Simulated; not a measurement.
# LDA, PBE, PBEsol and r²SCAN on AgBr

```yaml
crystal:
  lattice:
    - [0.00000, 2.89217, 2.89217]
    - [2.89217, 0.00000, 2.89217]
    - [2.89217, 2.89217, 0.00000]
  atoms:
    - { symbol: Ag, position: [0.00000, 0.00000, 0.00000] }
    - { symbol: Br, position: [0.50000, 0.50000, 0.50000] }
```

Atom numbers follow the list: Ag1, Br2.

Conventional cell: a = 5.784 Å, b = 5.784 Å, c = 5.784 Å, α = 90.00°, β = 90.00°, γ = 90.00°. Ag (atom 1) is surrounded by 6 Br at 2.89 Å. Around Br (atom 2) lie 6 Ag at 2.89 Å.

Structure from Materials Project entry mp-23231 (possibly hypothetical), not relaxed further.

One fixed cell is solved with several functionals by full-potential LAPW, scalar-relativistically. A positive pressure means that the functional wants a larger cell.

Sampling and basis: a Γ-centred 7×7×7 k mesh, Fermi–Dirac smearing of 0.02 eV, basis error target 1 meV/atom, no spin polarisation.

Gaps under 0.4 eV may close at points that the mesh misses.

| setting | P (GPa) | gap over the k mesh and a high-symmetry path (eV) | lowest level at Γ above −25 eV, from the valence-band top or, without a gap, the Fermi level (eV) |
| --- | --- | --- | --- |
| r²SCAN | 0.02 | 1.30 | -15.42 |
| LDA | -5.05 | 0.38 | -15.00 |
| PBEsol | -2.57 | 0.51 | -14.97 |
| PBE | 1.23 | 0.68 | -14.94 |

Run times: 4 timed runs behind this (inputs of 2 atoms) took 6.7 to 28 s of wall time each, on one thread of Arm Neoverse N1 (where recorded). Launch command of the longest: `dft run input.yaml --threads 1 --pin off --max-ram 2048MiB --backend cpu --events-out ev --progress --plain --runs-dir out`. Some hosts were shared, so the times are rough. The program was a development build.
